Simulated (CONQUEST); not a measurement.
A run of CONQUEST 1.3 is set up as follows.

The input Conquest_input:

```
IO.Title ZnO
IO.Coordinates coords.dat
IO.FractionalAtomicCoords T
IO.Iprint 2
IO.Iprint_init 1
General.NumberOfSpecies 2
General.PseudopotentialType hamann
AtomMove.TypeOfRun static
AtomMove.FullStress T
Grid.GridCutoff 150
DM.SolutionMethod diagon
Diag.MPMesh T
Diag.GammaCentred T
Diag.MPMeshX 8
Diag.MPMeshY 5
Diag.MPMeshZ 5
Diag.kT 0.00183747
minE.SCTolerance 1e-6
Basis.MultisiteSF T
Multisite.LFD T
Multisite.Smear T
SC.MaxIters 100
IO.AtomChargeOutput T
%block ChemicalSpeciesLabel
1 65.390 Zn
2 16.000 O
%endblock
%block Zn
Atom.NumberOfSupports 10
Atom.MultisiteRange 12
Atom.LFDRange 12
%endblock
%block O
Atom.NumberOfSupports 4
Atom.MultisiteRange 12
Atom.LFDRange 12
%endblock
```

File coords.dat:

```
    6.1403022146     0.0000000000     0.0000000000
    0.0000000000     9.8373642945     0.0000000000
    0.0000000000     0.0000000000    10.6353154086
8
  0.0065345000   0.9923550000   0.3347805000 1 T T T
  0.5065345000   0.9923550000   0.8347805000 1 T T T
  0.4919195000   0.5141600000   0.1596675000 1 T T T
  0.9919195000   0.5141600000   0.6596675000 1 T T T
  0.0106960000   0.8878760000   0.6658460000 2 T T T
  0.5106960000   0.8878760000   0.1658460000 2 T T T
  0.4948200000   0.3848630000   0.8403050000 2 T T T
  0.9948200000   0.3848630000   0.3403050000 2 T T T
```

Potentials or basis: PseudoDojo NC PBE, DZP, multi-site functions of range 12 bohr, grid cutoff 150 Ha.

The run is started by

```console
$ Conquest
```

Q: Estimate the largest force.

A: 1.119 eV/Å.

Q: Estimate the pressure.

A: 9.0 GPa.

Q: Estimate the band gap on the k mesh.

A: 0.83 eV.

Forces in eV/Å, atoms in the order of the input:
```
Zn   0.110  0.922 -0.128
Zn   0.110  0.922 -0.128
Zn   0.043 -0.881  0.689
Zn   0.043 -0.881  0.689
O   -0.143  0.073  0.160
O   -0.143  0.073  0.160
O   -0.022 -0.141 -0.717
O   -0.022 -0.141 -0.717
```

Caveat: multi-site functions contract the basis, which raises the energy a little and makes forces and stress less exact; the box holds several primitive cells, so bands are folded and the points are those of the box's own zone; the basis of atomic orbitals isn't converged, which shifts pressures, moduli and gaps.

Time and hardware: the PBE single point behind this took 5.4 min (wall time) on one thread of Intel Xeon 6975P-C (Granite Rapids). The host was shared, so the time is rough.
